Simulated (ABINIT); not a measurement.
The system is Sn2Pt.

```
Pt Sn
1.0
     0.00000    3.21250    3.21250
     3.21250    0.00000    3.21250
     3.21250    3.21250    0.00000
Pt Sn
1 2
Direct
  0.00000 0.00000 0.00000
  0.75000 0.75000 0.75000
  0.25000 0.25000 0.25000
```

Base run:

| Quantity | Value |
| --- | --- |
| Program | ABINIT 10.8.3 (patched build) |
| Functional | RPBE |
| Potentials or basis | JTH PAW PBE v2.0 |
| Cutoff | 707 eV |
| k mesh | 7 × 7 × 7 |
| Occupations | fermi-dirac, width 0.05 eV |
| Spin | no spin polarisation |

Its results: band gap on the k mesh none (metal or under the smearing width); pressure 8.3 GPa.

Problem. After a change of settings the same cell gave: band gap on the k mesh none (metal or under the smearing width); pressure 12.6 GPa. Which change was it?
A. functional from RPBE to BLYP
B. functional from RPBE to SCAN
C. functional from RPBE to r2SCAN
D. functional from RPBE to AM05

Solution. A.

Caveats: the PAW data sets were made with another functional, which shifts forces and pressure a little.

Run times: 11 timed runs behind this (inputs of 3 atoms) took 79 s to 3.8 min of wall time each (median 1.7 min), on one thread of Arm Neoverse V1. Of these: PBE single point, 84 s; r2SCAN single point, 3.8 min. Each time covers all that its run computed. The hosts were shared with other jobs, which can slow a run.
